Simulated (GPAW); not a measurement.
## YCu: single point with PBE

YCu:

```
Y Cu
1.0
     3.45812    0.00000    0.00000
     0.00000    3.45812    0.00000
     0.00000    0.00000    3.45812
Y Cu
1 1
Cartesian
  0.0000 0.0000 0.0000
  1.7291 1.7291 1.7291
```

The cell comes from a database or a generator and needn't be the stable form of this composition.

```
Program             : GPAW 26.7.0
Task                : single point
Functional          : PBE
Potentials or basis : GPAW PAW data sets (gpaw-data 1.2.1)
Cutoff              : 600 eV
Basis               : pw
k mesh              : 8 × 8 × 8
Occupations         : fermi-dirac, width 0.05 eV
Spin                : no spin polarisation
Maxiter             : 150
```

```yaml
Pressure: 1.4 GPa
Band_gap_on_the_k_mesh: none (metal or under the smearing width)
```

Levels at points of the mesh, in eV from the Fermi level:
| k point | band 8 | band 9 | band 10 | band 11 | band 12 | band 13 | band 14 | band 15 |
| --- | --- | --- | --- | --- | --- | --- | --- | --- |
| (0.00, 0.00, 0.00) | -2.98 | -2.98 | -2.98 | 0.38 | 0.38 | 4.66 | 4.66 | 4.66 |
| (0.50, 0.00, 0.00) | -3.03 | -3.03 | -2.91 | -2.18 | 0.27 | 1.67 | 1.67 | 4.64 |
| (0.50, 0.50, 0.00) | -3.26 | -2.71 | -2.17 | 0.51 | 0.51 | 0.82 | 3.29 | 3.29 |
| (0.50, 0.50, 0.50) | -2.70 | -2.70 | -1.76 | -1.76 | -1.76 | 1.53 | 6.10 | 6.10 |

It took 19 s on 1 thread of Arm Neoverse V2, with other jobs on the host, peak memory 0.16 GiB.

Caveat: with these Cu and Au data sets, volumes or pressures lay over 1.5 % or 2 GPa off other programs in two to four cells of ten.
